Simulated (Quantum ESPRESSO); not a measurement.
Mo in Quantum ESPRESSO: the effect of Hubbard term

The system is Mo.

```xyz
1
Lattice="-1.5838 1.5838 1.5838 1.5838 -1.5838 1.5838 1.5838 1.5838 -1.5838" Properties=species:S:1:pos:R:3 pbc="T T T"
Mo    0.0000    0.0000    0.0000
```

Alike in all runs:

```yaml
Program: Quantum ESPRESSO 7.5
Task: Hubbard U by linear response
Functional: LDA
Potentials_or_basis: GBRV 1.5 LDA
Cutoff: 612 eV
Density_cutoff: 4898 eV
k_mesh: 10 × 10 × 10
Occupations: cold, width 0.2 eV
Spin: no spin polarisation
Start_of_the_occupations: default
Hubbard_projectors: ortho-atomic
Form_of_the_LDA_correlation: PZ81
Mixing_beta: 0.3
Most_SCF_iterations: 120
SCF_threshold: 2e-10 Ry
q_mesh: 2 × 2 × 2
```

```tsv
Hubbard term	pressure (GPa)
Mo d U = 0.0001 eV	?
Mo d U = 2.0 eV	-13.6
Mo d U = 4.0 eV	-11.0
Mo d U = 6.0 eV	-6.4
Mo d U = 8.0 eV	4.1
```

Task: What does the run with Hubbard term Mo d U = 0.0001 eV give?

Result: Pressure -14.9 GPa.

Worked out: A parabola through the other rows of the pressure, of slope -2.05 GPa per eV there, extrapolates to -11.3 GPa, against the run's -14.9.

Caveats: the computed U isn't converged in cell size; U without spin polarisation on a metal has little footing; the U is typed as a test and isn't derived for this compound.

Cost: 5 timed runs behind this took 2 min of wall time each, on one thread of Arm Neoverse V1. The hosts were shared with other jobs.
